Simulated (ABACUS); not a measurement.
## SbAs under changes of volume

One of the cells (26.599 Å³/atom); the others are scaled copies at fixed shape and fractional positions:

```
CELL_PARAMETERS angstrom
2.03271 1.17359 3.71659
-2.03271 1.17359 3.71659
0.00000 -2.34718 3.71659
ATOMIC_POSITIONS crystal
Sb 0.77090 0.77090 0.77090
As 0.22910 0.22910 0.22910
```

The cell is a database's computed one.

```yaml
Program: ABACUS 3.10.1
Functional: PBE
Potentials_or_basis: PseudoDojo NC SR 0.4.1 PBE standard
Cutoff: 1361 eV
Density_cutoff: 5442 eV
Basis: DZP LCAO (the cutoffs set its grid)
k_mesh: 8 × 8 × 8
Occupations: fermi-dirac, width 0.05 eV
Spin: no spin polarisation
```

```tsv
volume (Å³/atom)	energy over the lowest point (meV/atom)	pressure (GPa)	largest force (eV/Å)
25.003	52.18	7.0	0.811
25.535	?	?	?
26.067	16.68	3.7	0.507
26.599	6.81	2.3	0.374
27.131	1.31	1.0	0.251
27.663	0.00	-0.2	0.135
28.194	2.31	-1.2	0.029
```

What does the run at 25.535 Å³/atom give?

Energy over the lowest point 31.62 meV/atom; pressure 5.3 GPa; largest force 0.652 eV/Å.

Worked out: A Birch-Murnaghan fit of order 3 (a polynomial in V^(-2/3)) to the other rows has its minimum at 27.58 Å³/atom with B0 = V·E''(V) = 58 GPa and B' = 4.3 at fixed shape and positions, which overstates the stiffness. It gives 31.66 meV/atom at 25.535 Å³/atom, against the run's 31.62, and -dE/dV = 5.3 GPa, against 5.3.

Energies are extrapolated to zero smearing.

Caveats: the atomic orbitals were generated for these runs and aren't a published set; the basis of atomic orbitals isn't converged, which shifts pressures, moduli and gaps.

Time and hardware: 7 timed runs behind this (PBE equation of state; inputs of 2 atoms) took 6.9 to 7.5 s of wall time each (median 7.1 s), on 4 MPI ranks of AMD EPYC 7B13 (Zen 3). Launch command: `OMP_NUM_THREADS=1 mpirun -np 4 abacus > log`. The hosts were shared, so the times are rough.
